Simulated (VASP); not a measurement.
Crystal: TaSe2.

```
Ta Se
1.0
     3.50985    0.00000    0.00000
    -1.75492    3.03962    0.00000
     0.00000    0.00000    6.59960
Ta Se
1 2
Direct
  0.00000 0.00000 0.00000
  0.33333 0.66667 0.24661
  0.66667 0.33333 0.75339
```

The cell is a database's computed one.

| Property | Result |
| --- | --- |
| Program | VASP 6.6.1 |
| Task | relaxation of cell and atoms |
| Functional | PBE |
| Dispersion | D3(BJ) |
| Potentials or basis | VASP PAW PBE potentials, release 64 (Ta_pv, Se) |
| Cutoff | 600 eV |
| k mesh | 9 × 9 × 4 |
| Occupations | fermi-dirac, width 0.05 eV |
| Spin | no spin polarisation |

At the start: pressure -1.5 GPa; volume 23.47 Å³/atom.

How do energy, volume and symmetry change on relaxing?

Over 15 steps the energy falls by 30.1 meV/atom and the volume is 20.98 Å³/atom (-10.6 %); space group P-3m1 (No. 164, to 0.05 Å).

Step by step:
| step | energy change (eV) | largest force (eV/Å) | pressure (GPa) | volume (Å³) |
| --- | --- | --- | --- | --- |
| 1 | 0.0000 | 0.3389 | -1.46 | 70.41 |
| 2 | -0.0258 | 0.4791 | 0.49 | 68.25 |
| 3 | -0.0284 | 0.5468 | 1.43 | 67.30 |
| 4 | -0.0416 | 0.2472 | 0.25 | 67.10 |
| 5 | -0.0429 | 0.1170 | -0.24 | 67.00 |
| 6 | -0.0479 | 0.1106 | -0.33 | 66.81 |
| 7 | -0.0615 | 0.0903 | -0.54 | 66.23 |
| 8 | -0.0811 | 0.0440 | -0.81 | 65.04 |
| 9 | -0.0730 | 0.0749 | -0.67 | 62.56 |
| 10 | -0.0869 | 0.0500 | -0.67 | 64.22 |
| 11 | -0.0873 | 0.0352 | -0.69 | 63.95 |
| 12 | -0.0853 | 0.2052 | 1.73 | 61.99 |
| 13 | -0.0892 | 0.1073 | 0.28 | 63.13 |
| 14 | -0.0893 | 0.1229 | -0.33 | 62.75 |
| 15 | -0.0904 | 0.0092 | -0.03 | 62.94 |

Final structure:
```
CELL_PARAMETERS angstrom
3.43790 0.00000 0.00000
-1.71895 2.97731 0.00000
0.00000 0.00000 6.14891
ATOMIC_POSITIONS crystal
Ta 0.00000 0.00000 0.00000
Se 0.33333 0.66667 0.27212
Se 0.66667 0.33333 0.72788
```

The PBE+D3(BJ) cell relaxation behind this (3 atoms in its input) took 8.3 min of wall time on one MPI rank of Intel Xeon Platinum 8375C (Ice Lake). The command was `mpirun -np 1 vasp_std > vasp.out`. The host was shared, so the time is rough.
